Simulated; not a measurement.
**A sublattice moved along a line in HBr**

The calculation used DFT PBE+D3(BJ), scalar-relativistic, plane waves, PAW. Cutoff 420 eV, Γ-centred 6×6×4 k-points, Gaussian smearing of 0.05 eV. No spin polarisation. Energies are free energies at this smearing, counted from the undisturbed cell; pressure is positive in compression.

The undisturbed cell (as given, not relaxed at this level; it stands at 2.6 GPa, and it needn't be the usual structure):

```
H Br
1.0
     3.06000   -2.72000    0.00000
     3.06000    2.72000    0.00000
     0.00000    0.00000    5.61400
H Br
2 2
Direct
  0.92500 0.07500 0.82100
  0.07500 0.92500 0.32100
  0.75000 0.25000 0.00000
  0.25000 0.75000 0.50000
```

Every H atom is moved by x along the Cartesian unit vector (0.577, 0.577, 0.577); the cell and all other atoms stay fixed.

| x (Å) | ΔE (meV/cell) |
| --- | --- |
| -0.1000 | -61.4 |
| -0.0750 | -59.6 |
| -0.0500 | -49.4 |
| -0.0250 | -29.8 |
| 0.0000 | 0.0 |
| 0.0250 | 41.1 |
| 0.0500 | 94.4 |
| 0.0750 | 161.1 |
| 0.0875 | 199.9 |
| 0.1000 | 242.4 |

Predict the pressure (GPa) at each point.

```csv
x (Å),pressure (GPa)
-0.1000,0.9
-0.0750,1.3
-0.0500,1.7
-0.0250,2.1
0.0000,2.6
0.0250,3.1
0.0500,3.6
0.0750,4.1
0.0875,4.4
0.1000,4.7
```

Run times: 10 of the runs behind this (PBE+D3(BJ) single point; inputs of 4 atoms) took 1.2 to 2.2 s of wall time each (median 2.2 s), on one thread (processor not recorded). The program was a development build.
